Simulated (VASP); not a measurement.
The system is Nb2PC.

```
CELL_PARAMETERS angstrom
3.32032 0.00000 0.00000
-1.66016 2.87548 0.00000
0.00000 0.00000 11.58538
ATOMIC_POSITIONS crystal
Nb 0.33333 0.66667 0.09997
Nb 0.66667 0.33333 0.59997
Nb 0.66667 0.33333 0.90003
Nb 0.33333 0.66667 0.40003
P 0.33333 0.66667 0.75000
P 0.66667 0.33333 0.25000
C 0.00000 0.00000 0.00000
C 0.00000 0.00000 0.50000
```

The cell comes from a database or a generator and needn't be the stable form of this composition.

```yaml
Program: VASP 6.6.1
Task: relaxation of cell and atoms
Functional: r2SCAN
Dispersion: D4
Potentials_or_basis: VASP PAW PBE potentials, release 64 (Nb_sv, P, C)
Cutoff: 600 eV
k_mesh: 9 × 9 × 3
Occupations: gaussian, width 0.05 eV
Spin: no spin polarisation
```

At the start: pressure -4.8 GPa; volume 13.83 Å³/atom.

Question: Where does the relaxation end?

Answer: Over 7 steps the energy falls by 4.3 meV/atom and the volume is 13.55 Å³/atom (-2.0 %); space group P6_3/mmc (No. 194, to 0.05 Å).

The path:
```tsv
step	energy change (eV)	largest force (eV/Å)	pressure (GPa)	volume (Å³)
1	0.0000	0.1504	-4.82	110.61
2	0.1151	0.4180	11.21	104.09
3	-0.0340	0.0220	-0.04	108.44
4	-0.0340	0.0260	0.04	108.39
5	-0.0341	0.0030	0.07	108.37
6	-0.0341	0.0035	0.06	108.36
7	-0.0341	0.0023	-0.09	108.43
```

Final structure:
```
Nb P C
1.0
     3.29746    0.00000    0.00000
    -1.64873    2.85568    0.00000
     0.00000    0.00000   11.51506
Nb P C
4 2 2
Direct
  0.33333 0.66667 0.09986
  0.66667 0.33333 0.59986
  0.66667 0.33333 0.90014
  0.33333 0.66667 0.40014
  0.33333 0.66667 0.75000
  0.66667 0.33333 0.25000
  0.00000 0.00000 0.00000
  0.00000 0.00000 0.50000
```

Caveat: the PAW data sets were made with another functional, which shifts forces and pressure a little; pairwise dispersion overbinds metals, which lowers pressure and volume.

Time and hardware: the r2SCAN+D4 cell relaxation behind this (8 atoms in its input) took 32 min of wall time on one MPI rank of AMD EPYC 9R45 (Zen 5). Command: `mpirun -np 1 vasp_std > vasp.out`. The host was shared with other jobs, which can slow a run.
